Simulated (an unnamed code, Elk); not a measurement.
Code against code: ZnCu (Pm-3m)

```xyz
2
Lattice="2.9450 0.0000 0.0000 0.0000 2.9450 0.0000 0.0000 0.0000 2.9450" Properties=species:S:1:pos:R:3 pbc="T T T"
Zn    1.4725    1.4725    1.4725
Cu    0.0000    0.0000    0.0000
```

Cell and positions are as listed in the database, not relaxed. Both programs use LDA, scalar-relativistic bands, a 10×10×10 mesh for the density and a 16×16×16 mesh for the levels. Elk 11.2.3 with local patches: APW+lo, RKmax 7.5, extra and conduction local orbitals on the fine mesh. The unnamed code: LAPW with a basis error target of 1 meV/atom.

Question: How do the interband spectra along x compare, as means of ε₂ over windows of 3 eV (independent particles; Gaussian lines of σ = 0.15 eV in the unnamed code, Lorentzian lines of half width 0.14 eV in Elk)?

Answer: 

| window (eV) | Elk | unnamed code | unnamed code/Elk |
| --- | --- | --- | --- |
| 3 to 6 | 6.76 | 6.98 | 1.03 |
| 6 to 9 | 2.94 | 2.98 | 1.01 |
| 9 to 12 | 1.57 | 1.55 | 0.99 |
| 12 to 15 | 1.02 | 1.01 | 0.99 |
| 15 to 18 | 0.88 | 0.88 | 1.00 |
| 18 to 21 | 0.74 | 0.74 | 1.00 |
| 21 to 24 | 0.56 | 0.55 | 0.99 |

Lorentzian tails move some weight between windows, most of all next to a gap or a strong peak.

Question: And the Drude plasma energy along x?

Answer: Elk's sum at the mesh points (smearing 0.14 eV) gives 9.56 eV, the unnamed code's at the mesh points (smearing 0.027 eV) 11.90 eV, and a sum over the unnamed code's slopes with each state quadratic over its cell 9.53 eV. Sums at mesh points hang on mesh and smearing, so their spread is mostly sampling and not basis.

Limits of these numbers: cell far from its zero-pressure volume under this functional; filled d bands lie too high at this level, so their transitions start too early; these sums move with the mesh, by several per cent and more for small sheets.

Wall-clock times with 2 atoms in the input: LDA band structure in the unnamed code, 77 s on one thread of Intel Xeon Platinum 8488C (Sapphire Rapids). Each time covers all that its run computed. The hosts were shared, and the unnamed code was a development build.
